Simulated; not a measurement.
Stress against strain in NaI

```xyz
2
Lattice="0.0000 3.2364 3.2364 3.2364 0.0000 3.2364 3.2364 3.2364 0.0000" Properties=species:S:1:pos:R:3 pbc="T T T"
Na    0.0000    0.0000    0.0000
I     3.2364    3.2364    3.2364
```

Atom numbers follow the list: Na1, I2.

The cell is COD entry 9008681, as deposited and not checked against the literature; nothing was relaxed.

No spin–orbit coupling, which matters for the heavy atoms here.

All numbers below come from DFT, LDA, all-electron LAPW, scalar-relativistic.

The runs use a Γ-centred 8×8×8 k mesh, Fermi–Dirac smearing of 0.02 eV, basis error target 1 meV/atom, no spin polarisation.

The strain is applied along the Cartesian axes of the cell as listed (the other components stay zero). Fractional coordinates are held (clamped ions).

σ is the change of stress from the unstrained cell, whose pressure is -1.64 GPa (positive in compression); in σ tension is positive, so slopes are stress–strain coefficients at that pressure.

Only quantities that a quadratic follows smoothly over the whole series are listed; rougher ones are left out.

```csv
εzz,σzz (GPa),σxx (GPa)
-0.0200,-0.59,-0.13
0.0000,0.00,0.00
0.0100,0.23,0.06
0.0200,0.43,0.11
```

Q: Fit the series and read off the stiffness at zero strain.

A: Least-squares fits y = p0 + p1 x + p2 x² to the rows give σzz (GPa): p1 = 25.5, p2 = -200; σxx (GPa): p1 = 6.02, p2 = -27. So C11 = 25 GPa and C12 = 6 GPa, which gives B = (C11 + 2 C12)/3 = 12 GPa.

Q: One run, at εzz = -0.0100, is withheld. Predict its row.

A: The fits give -0.28, -0.06; the run gave -0.27, -0.06.

Timing: 5 timed runs behind this (inputs of 2 atoms) needed 6.7 to 8.6 s of wall time each (median 8 s), on one thread of Arm Neoverse V2. Launch command: `dft run input.yaml --threads 1 --pin off --max-ram 3072MiB --backend cpu --events-out ev --progress --plain --runs-dir out`. The hosts were shared with other jobs. The program was a development build.
